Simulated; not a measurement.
Runs of the program on YN. It takes space group Fm-3m (No. 225, cubic). Conventional cell: a = 4.877 Å, b = 4.877 Å, c = 4.877 Å, α = 90.00°, β = 90.00°, γ = 90.00°. Y (site symmetry m-3m) is surrounded by 6 N at 2.44 Å. N (site symmetry m-3m) is surrounded by 6 Y at 2.44 Å.

```csv
task,level,potentials or basis,spin,U,k mesh,cutoff (eV),gap on the mesh (eV),pressure (GPa)
density of states,PBEsol,"all-electron LAPW, scalar-relativistic",off,-,9 × 9 × 9,246,0.16,-2.1
density of states,PBEsol+U,"all-electron LAPW, scalar-relativistic",off,Y d U = 6 eV,9 × 9 × 9,246,(c),8.6
density of states,PBEsol+U,"all-electron LAPW, scalar-relativistic",off,Y d U = 2 eV,9 × 9 × 9,246,0.56,1.2
density of states,PBEsol+U,"all-electron LAPW, scalar-relativistic",off,Y d U = 8 eV,9 × 9 × 9,246,(b),12.8
density of states,PBEsol+U,"all-electron LAPW, scalar-relativistic",off,Y d U = 4 eV,9 × 9 × 9,246,1.03,4.7
band structure,PBEsol,"all-electron LAPW, relativistic spinors","SOC, no magnetisation",-,7 × 7 × 7,249,(a),-2.0
band structure,PBEsol,"all-electron LAPW, scalar-relativistic",off,-,7 × 7 × 7,246,0.19,-2.0
```

Alike in all rows: cell as given; smearing fermi-dirac 0.05 eV; basis error allowed 0.001 eV/atom.

Problem. Fill in the values left out.

Solution. (a) 0.17; (b) 2.14; (c) 1.55.

Caveats: an odd mesh through Γ misses points on the zone boundary, where band edges often lie (some runs); U is the effective U less J, on atomic orbitals that reach past the spheres (some runs); the mesh misses the band edges, which the band path finds closer together (some runs).

A k mesh can miss the band edges, and rows without SOC leave out spin-orbit coupling on Y.

Run times: 7 timed runs behind this (inputs of 2 atoms) took 4.3 to 56 s of wall time each (median 6 s), on one thread of Arm Neoverse V1 or Intel Xeon Platinum 8488C (Sapphire Rapids). For example: PBEsol band structure, 7 s; PBEsol band structure with spin-orbit coupling, 56 s. Launch command: `dft run input.yaml --threads 1 --pin off --max-ram 3072MiB --backend cpu --events-out ev --progress --plain --runs-dir out`. This isn't a like-for-like benchmark. The hosts were shared, and the program was a development build.
